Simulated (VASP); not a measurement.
The system is CaPd.

```
CELL_PARAMETERS angstrom
3.50569 0.00000 0.00000
0.00000 3.50569 0.00000
0.00000 0.00000 3.50569
ATOMIC_POSITIONS crystal
Ca 0.00000 0.00000 0.00000
Pd 0.50000 0.50000 0.50000
```

The cell comes from a database or a generator and needn't be the stable form of this composition.

* Program: VASP 6.6.1
* Task: relaxation of cell and atoms
* Functional: PBE
* Potentials or basis: VASP PAW PBE potentials, release 64 (Ca_sv, Pd)
* Cutoff: 600 eV
* k mesh: 16 × 16 × 16
* Occupations: gaussian, width 0.1 eV
* Spin: no spin polarisation

At the start: pressure 1.6 GPa; volume 21.54 Å³/atom.

Question: How do energy, volume and symmetry change on relaxing?

Answer: Over 3 steps the energy falls by 3.0 meV/atom and the volume is 22.15 Å³/atom (+2.8 %); space group Pm-3m (No. 221, to 0.05 Å).

Step by step:
| step | energy change (eV) | largest force (eV/Å) | pressure (GPa) | volume (Å³) |
| --- | --- | --- | --- | --- |
| 1 | 0.0000 | 0.0000 | 1.61 | 43.08 |
| 2 | -0.0060 | 0.0000 | -0.19 | 44.45 |
| 3 | -0.0061 | 0.0000 | -0.01 | 44.30 |

Final structure:
```
Ca Pd
1.0
     3.53841    0.00000    0.00000
     0.00000    3.53841    0.00000
     0.00000    0.00000    3.53841
Ca Pd
1 1
Cartesian
  0.0000 0.0000 0.0000
  1.7692 1.7692 1.7692
```

The PBE cell relaxation behind this (2 atoms in its input) took 1.8 min of wall time on one MPI rank of Intel Xeon 6975P-C (Granite Rapids). Launch command: `mpirun -np 1 vasp_std > vasp.out`. The host was shared with other jobs, which can slow a run.
